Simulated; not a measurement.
Crystal: MgBr2.

```
Br Mg
1.0
     3.81000    0.00000    0.00000
    -1.90500    3.29956    0.00000
     0.00000    0.00000    6.26000
Br Mg
2 1
Direct
  0.66667 0.33333 0.75000
  0.33333 0.66667 0.25000
  0.00000 0.00000 0.00000
```

Base run:

```yaml
Program: an electronic-structure code
Functional: PBEsol
Potentials_or_basis: all-electron LAPW, scalar-relativistic
Cutoff: 174 eV (chosen from the basis error)
Basis_error_allowed: 0.002 eV/atom
k_mesh: 8 × 8 × 5
Occupations: fermi-dirac, width 0.05 eV
Spin: no spin polarisation
```

Its results: band gap on the k mesh 4.12 eV, direct; pressure -0.9 GPa; largest force 0.402 eV/Å.

The run is repeated on the same cell with these changes: functional from PBEsol to LDA. What comes out?

Band gap on the k mesh 3.94 eV, direct; pressure -2.6 GPa; largest force 0.492 eV/Å.

LDA binds more tightly than PBEsol, so the same cell stands under less pressure.

Caveats: the cell's inner coordinates are idealised or old, which leaves forces on the atoms; this functional lacks dispersion, which binds the layers, so the pressure and a relaxed spacing across them are unreliable (some runs).

Wall time of the runs with 3 atoms in the input: LDA band structure, 5.8 s; PBEsol band structure, 6.2 s. They ran on 2 threads of Intel Xeon 6975P-C (Granite Rapids). This isn't a like-for-like benchmark. The hosts were shared, and the program was a development build.
